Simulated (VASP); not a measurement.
Here is a VASP 6.6.1 calculation.

The input INCAR:

```
PREC     = Accurate       # precision mode
ENCUT    = 600            # plane-wave cutoff, eV
EDIFF    = 1E-7           # SCF threshold, eV
ISMEAR   = 1              # smearing method
SIGMA    = 0.1            # smearing width, eV
LREAL    = F              # projectors in reciprocal space
LASPH    = T              # aspherical terms in the spheres
NELM     = 80             # most SCF steps
ALGO     = Normal         # electronic algorithm
ISIF     = 3              # what is computed and relaxed
LWAVE    = F              # write WAVECAR
LCHARG   = F              # write CHGCAR
IBRION   = 2              # ionic algorithm
NSW      = 90             # ionic steps
EDIFFG   = -0.005         # ionic threshold
KPAR     = 2
```

The input KPOINTS:

```
Automatic mesh
0
Gamma
  8 8 4
```

The input POSCAR:

```
LaCuSb2                                 
1.0
    4.3098230799      0.0000000000     -0.0000000000
    0.0000000000      4.3098230799      0.0000000000
   -0.0000000000      0.0000000000     10.1064518077
  La              Cu              Sb            
     2     2     4
Direct
     0.0000000000000000    0.5000000000000000    0.7469849340342943
     0.5000000000000000    0.0000000000000000    0.2530150659657057
     0.5000000000000000    0.5000000000000000    0.5000000000000000
     0.0000000000000000    0.0000000000000000    0.5000000000000000
     0.5000000000000000    0.5000000000000000    0.0000000000000000
     0.0000000000000000    0.0000000000000000    0.0000000000000000
     0.0000000000000000    0.5000000000000000    0.3531900815555598
     0.5000000000000000    0.0000000000000000    0.6468099184444404
```

Potentials or basis: VASP PAW LDA potentials, release 64 (La, Cu, Sb).

Command:

```bash
$ cat potpaw_LDA.64/La/POTCAR potpaw_LDA.64/Cu/POTCAR potpaw_LDA.64/Sb/POTCAR > POTCAR
$ mpirun -np 2 vasp_std > vasp.out
```

**Question.** Predict the relaxed volume.

**Answer.** 23.46 Å³/atom.

**Question.** Estimate the band gap on the k mesh.

**Answer.** None (metal or under the smearing width).

**Question.** What does it give for the space group after relaxing (to 0.05 Å)?

**Answer.** P4/nmm (No. 129).

Forces on the atoms (eV/Å):
```
La   0.000  0.000 -0.004
La   0.000  0.000  0.004
Cu   0.000  0.000  0.000
Cu   0.000  0.000  0.000
Sb   0.000  0.000  0.000
Sb   0.000  0.000  0.000
Sb   0.000  0.000  0.002
Sb   0.000  0.000 -0.002
```

The run has no spin-orbit coupling, so splittings on La, Sb are missing.

Time and hardware: the LDA cell relaxation behind this (8 atoms in its input) took 11 min of wall time on 2 MPI ranks of Intel Xeon Platinum 8259CL (Skylake/Cascade Lake). The host was shared with other jobs, which can slow a run.
